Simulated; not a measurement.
**ZrPbO3 (Pm-3m), a sublattice moved along a line**

Theory: DFT PBEsol, scalar-relativistic, plane waves, PAW. The runs took a 420 eV cutoff, a Γ-centred 8×8×8 mesh and Gaussian smearing (0.05 eV). Spin–orbit coupling is left out, which matters for the heavy elements here. No spin polarisation. Energies are free energies at this smearing, counted from the undisturbed cell; pressure is positive in compression.

The undisturbed cell (relaxed at this level; it needn't be the usual structure):

```
Zr Pb O
1.0
     4.14129    0.00000    0.00000
     0.00000    4.14129    0.00000
     0.00000    0.00000    4.14129
Zr Pb O
1 1 3
Direct
  0.00000 0.00000 0.00000
  0.50000 0.50000 0.50000
  0.50000 0.00000 0.00000
  0.00000 0.00000 0.50000
  0.00000 0.50000 0.00000
```

Every Pb atom is moved by x along the Cartesian unit vector (0.000, -0.707, -0.707); the cell and all other atoms stay fixed.

| x (Å) | ΔE (meV/cell) | force along x on the moved atoms (eV/Å) | pressure (GPa) | gap on the mesh (eV) |
| --- | --- | --- | --- | --- |
| -0.3000 | -18.9 | -0.02 | 1.2 | 2.45 |
| -0.1500 | -7.8 | -0.09 | 0.3 | 2.38 |
| 0.0000 | 0.0 | 0.00 | 0.0 | 2.34 |
| 0.0750 | -2.1 | 0.06 | 0.1 | 2.35 |
| 0.1125 | -4.6 | 0.08 | 0.2 | 2.36 |
| 0.1875 | -11.2 | 0.09 | 0.4 | 2.40 |
| 0.2250 | -14.6 | 0.08 | 0.7 | 2.41 |
| 0.2625 | -17.4 | 0.06 | 0.9 | 2.43 |

By symmetry 0.3000 repeats -0.3000, -0.2250 repeats 0.2250, 0.1500 repeats -0.1500, -0.0750 repeats 0.0750 in energy, with the opposite slope along the path. All sampled points lie below the start, which is a maximum along this line.

Many cubic perovskites lower their energy by tilts or polar distortions; a scan of this one displacement doesn't rule them out.

Time and hardware: 8 of the runs behind this (PBEsol single point; inputs of 5 atoms) took 6.5 to 48 s of wall time each (median 34 s), on 1 to 2 threads of Intel Xeon at 2.5 GHz (Skylake/Cascade Lake). Launch command of the longest: `dft run input.yaml --threads 1 --pin off --max-ram 2560MiB --backend cpu --events-out ev --progress --plain --runs-dir out`. The hosts were shared, so the times are rough. The program was a development build.
